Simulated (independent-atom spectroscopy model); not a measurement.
Simulated characterisation of BaP₂Ru₂

Density 6.647 g/cm³ (from a DFT-relaxed cell); formula mass 401 g/mol; mass fractions Ba 34.2 %, P 15.4 %, Ru 50.4 %.

**Electron mean free paths.** Computed with TPP-2M (inelastic) and free-atom Dirac partial waves (elastic, transport); the effective attenuation length for overlayers is L = λ(1 − 0.738 ω) with albedo ω = λ/(λ + λ_tr). The TPP-2M gap parameter is set to 0, which shortens the paths if the solid is an insulator. Both formulas are extrapolated above 2 keV.

TPP-2M valence count per formula unit: 28; free-electron plasmon energy 19.6 eV.

| energy (eV) | inelastic λ (nm) | elastic (nm) | transport (nm) | albedo | attenuation length (nm) |
| --- | --- | --- | --- | --- | --- |
| 100 | 0.500 | 0.248 | 0.805 | 0.383 | 0.358 |
| 200 | 0.664 | 0.366 | 1.21 | 0.355 | 0.490 |
| 391 | 0.992 | 0.518 | 1.99 | 0.332 | 0.749 |
| 500 | 1.17 | 0.589 | 2.46 | 0.322 | 0.893 |
| 2000 | 3.32 | 1.27 | 12.6 | 0.209 | 2.81 |
| 5000 | 6.98 | 2.24 | 45.9 | 0.132 | 6.30 |
| 7530 | 9.83 | 2.95 | 85.3 | 0.103 | 9.08 |
| 8000 | 10.3 | 3.07 | 93.5 | 0.100 | 9.58 |

**Photoelectron survey.** Simulated survey. Each area is atoms × Dirac-Hartree-Slater cross section × dipole angular factor (unpolarised light) × TPP-2M mean free path, with flat transmission and tabulated elemental binding energies, so there are no chemical shifts. The TPP-2M gap parameter is set to 0, which shortens the paths if the solid is an insulator. The tabulated P 2p energy lies about 5 eV above that of elemental phosphorus, near the values of phosphates. Listed are full shells bound by more than 14 eV, with kinetic energy above 150 eV and area above 1 % of the strongest (a doublet is listed only if both partners pass the cuts on binding and kinetic energy, and then whole if its stronger partner passes 1 %); Auger lines and the 2s levels of N, O and F are left out, and shallow levels are bands in real solids.

Conditions: photon energy 1253.6 eV, 60° between source and analyser.

Peaks as binding energy (eV) (assignment, relative intensity): 14.8 (Ba 5p3/2, 2.8), 16.2 (P 3s, 1.7), 17.0 (Ba 5p1/2, 1.4), 30.3 (Ba 5s, 1.5), 43.2 (Ru 4p3/2, 14.9), 46.3 (Ru 4p1/2, 7.6), 75.0 (Ru 4s, 7.1), 89.9 (Ba 4d5/2, 25.0), 92.6 (Ba 4d3/2, 17.3), 135.3 (P 2p3/2, 12.5), 136.2 (P 2p1/2, 6.4), 178.6 (Ba 4p3/2, 16.9), 189.3 (P 2s, 16.1), 192.0 (Ba 4p1/2, 8.0), 253.5 (Ba 4s, 6.7), 280.0 (Ru 3d5/2, 100.0), 284.2 (Ru 3d3/2, 68.6), 461.5 (Ru 3p3/2, 68.6), 483.3 (Ru 3p1/2, 33.5), 586.1 (Ru 3s, 23.0), 780.5 (Ba 3d5/2, 97.1), 795.7 (Ba 3d3/2, 65.1).

**Electron-excited X-ray lines.** Line intensities are computed for a thin foil, without absorption or detector efficiency. Only a fixed set of main lines is modelled (Kα, Kβ; from Sc Lℓ, Lη, Lα, Lβ1-4,6,15, Lγ1-3; from Gd Mα and Mβ, which are rough), and Siegbahn partners within 80 eV are merged at their weighted mean. Lines under 0.5 % are left out.

Conditions: 200 keV beam, spectrum up to 20 keV.

Peaks as energy (keV) (assignment, relative intensity): 2.010 (P Kα1,2, 83.1), 2.136 (P Kβ1,3, 3.7), 2.253 (Ru Lℓ, 3.8), 2.382 (Ru Lη, 1.1), 2.558 (Ru Lα1,2, 100.0), 2.683 (Ru Lβ1, 36.2), 2.755 (Ru Lβ3,4, 8.3), 2.763 (Ru Lβ6, 0.68), 2.836 (Ru Lβ2,15, 5.5), 2.965 (Ru Lγ1, 2.0), 3.181 (Ru Lγ2,3, 1.4), 3.954 (Ba Lℓ, 1.7), 4.331 (Ba Lη, 0.53), 4.465 (Ba Lα1,2, 42.8), 4.827 (Ba Lβ1, 19.1), 4.897 (Ba Lβ3,4, 7.5), 5.157 (Ba Lβ2,15, 6.8), 5.531 (Ba Lγ1, 3.1), 5.804 (Ba Lγ2,3, 1.7), 19.150 (Ru Kα2, 13.5), 19.279 (Ru Kα1, 25.6).

**Photon attenuation.** Calculated by the mixture rule from the Elam, Ravel and Sieber tables (narrow beam).

```
hν (keV)  μ/ρ (cm²/g)  half-value layer (mm)  photo (%)  coherent (%)  incoherent (%)
      10        119.2                0.00875       98.0           1.9             0.1
    18.4        23.06                 0.0452       94.6           5.0             0.4
      19        21.15                 0.0493       94.3           5.2             0.4
      50        8.782                  0.119       95.6           3.1             1.3
      80        2.507                  0.416       90.3           4.9             4.7
   140.5       0.6080                   1.72       74.3           7.5            18.2
     150       0.5239                   1.99       71.5           7.7            20.8
     200       0.2896                   3.60       56.6           8.2            35.2
     212       0.2604                   4.00       53.3           8.2            38.5
   661.7      0.07568                   13.8        9.1           3.2            87.8
```
